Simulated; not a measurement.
The cell is SrLi2GeS4 (from a published structure); cell and atoms were relaxed with r2SCAN. It is tetragonal, I-42m (No. 121); conventional cell a = 6.561 Å, c = 7.825 Å, 21.05 Å³ an atom. Li is surrounded by 4 S at 2.47 Å; Sr is surrounded by 8 S at 3.09–3.21 Å; Ge is surrounded by 4 S at 2.22 Å; S is surrounded by 1 Ge at 2.22 Å and 2 Li at 2.47 Å and 2 Sr at 3.09–3.21 Å.

```
Li Sr Ge S
1.0
    -3.28028    3.28028    3.91246
     3.28028   -3.28028    3.91246
     3.28028    3.28028   -3.91246
Li Sr Ge S
2 1 1 4
Direct
  0.75000 0.25000 0.50000
  0.25000 0.75000 0.50000
  0.00000 0.00000 0.00000
  0.50000 0.50000 0.00000
  0.14207 0.53366 0.00000
  0.46634 0.46634 0.60840
  0.53366 0.14207 0.00000
  0.85793 0.85793 0.39160
```

The questions ask for values computed with a plane-wave code on this geometry. Non-magnetic calculation; the starting structure is a published one, and the numbers are computed.

(1) Is there a gap with PBE, and of what kind?

(2) How does the gap change from PBE to PBE+SOC (6×6×6)?

(3) How does the gap change from PBE to r2SCAN (6×6×6)?

(4) Estimate the gap with HSE06 on 4×4×4.

(5) What does G0W0@PBE with 502 empty bands, a screening cutoff of 120 eV and a 4×4×4 mesh give?

(6) What are ε∞ and the Born charges with r2SCAN?

Results:

(1) PBE gives a direct gap of 2.19 eV at M.

(2) With PBE+SOC the gap is 2.19 eV and direct, at M. The gap differs by 0.00 eV from PBE's.

(3) The r2SCAN gap is direct at M: 2.56 eV. The gap differs by +0.37 eV from PBE's.

(4) The HSE06 gap is direct at M: 3.24 eV. The gap differs by +1.05 eV from PBE's.

(5) 3.69 eV (the shift on the mesh added to PBE's least gap). G0W0 moves the gap on the mesh from 2.19 eV (PBE) to 3.69 eV (direct at M). Renormalisation factors Z lie between 0.76 and 0.81. The G0W0 figures hold for the stated bands, cutoff and mesh and aren't extrapolated.

(6) ε∞: 4.55 along x and y, 4.51 along z. Born charges, averaged over directions: Li +1.06, Sr +2.55, Ge +2.82, S -1.87 e. The program notes that the ground state's band table doesn't vouch for all the bands that the response reads.

Only the levels marked +SOC include spin-orbit coupling.

The meshes of the hybrids are coarse, so their gaps aren't converged to the digits shown.
